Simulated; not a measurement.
**VRu: properties at the relaxed cell**

An exercise on one series of results from a longer session: the logs are not shown, and one member is left open.

Computed with an electronic-structure code (DFT PBE, scalar-relativistic, plane waves, PAW, unless a step's input says otherwise).

## The starting structure

The structure is cubic, space group Pm-3m (No. 221). Conventional cell: a = 3.005 Å, b = 3.005 Å, c = 3.005 Å, α = 90.00°, β = 90.00°, γ = 90.00°. V (site symmetry m-3m) is surrounded by 8 Ru at 2.60 Å. Ru (site symmetry m-3m) has 8 V at 2.60 Å as nearest neighbours.

Structure file:

```
V Ru
1.0
     3.00451    0.00000    0.00000
     0.00000    3.00451    0.00000
     0.00000    0.00000    3.00478
V Ru
1 1
Direct
  0.50000 0.50000 0.50000
  0.00000 0.00000 0.00000
```

This cell was relaxed beforehand with the same method: volume 13.56 Å³/atom, gap on the mesh none (metal).

The first run:

Input file input.yaml:

```yaml
crystal:
  lattice:
    - [3.0045077634, 0.0, 0.0]
    - [0.0, 3.0045077634, 0.0]
    - [0.0, 0.0, 3.0047808428]
  atoms:
    - { symbol: V, position: [0.5, 0.5, 0.5] }
    - { symbol: Ru, position: [0.0, 0.0, 0.0] }
basis:
  ecutwfc: 420
kpoints:
  mp_grid: { grid: [14, 14, 14] }
  band_path:
    path:
      - [[0.0, 0.0, 0.0], [0.0, 0.49998485, 0.0], [0.49998485, 0.49998485, 0.0], [0.0, 0.0, 0.0], [0.49998485, 0.49998485, 0.5000303], [0.0, 0.49998485, 0.0]]
      - [[0.49998485, 0.49998485, 0.5000303], [0.49998485, 0.49998485, 0.0]]
    npoints: 14
hamiltonian:
  xc: pbe
scf:
  occupations: { method: gaussian, width: 0.1 }
  n_extra_bands: 6
output:
  forces: true
  stress: true
  eigenvalues: true
  populations: true
  dos: { projected: true, de: 0.02, nscf_kmesh: { grid: [21, 21, 21] } }
  bader: true
```

The run is started by

```
dft run input.yaml --threads 1 --pin off --max-ram 2560MiB --backend cpu --events-out ev --progress --plain --runs-dir out
```

Among the steps run: Static run: bands, density of states and charges; Relaxing with PBEsol; The cell under LDA; The cell under PBE+D3(BJ).

One table of the session follows, with a row left open; its other results are not shown here.

It belongs to the step «One structure, several functionals». 

```
functional  a (Å)  b (Å)  c (Å)  volume (Å³/atom)
       PBE  3.005  3.005  3.005             13.56
    PBEsol  2.971  2.971  2.971             13.11
       LDA  2.948  2.948  2.948             12.81
PBE+D3(BJ)      ?      ?      ?                 ?
```

**Question.** Estimate the row for PBE+D3(BJ).

As computed: a (Å): 2.973; b (Å): 2.973; c (Å): 2.973; volume (Å³/atom): 13.14. In the column «a (Å)» it lies between PBEsol (2.971) and PBE (3.005).

Wall times with 2 atoms in the input, where recorded: PBE single point, 19 s; PBE+D3(BJ) cell relaxation, 20 s; PBEsol cell relaxation, 21 s; LDA cell relaxation, 25 s; PBE cell relaxation, 52 s. They ran on one thread (processor not recorded). Each time covers all that its run computed. The program was a development build.
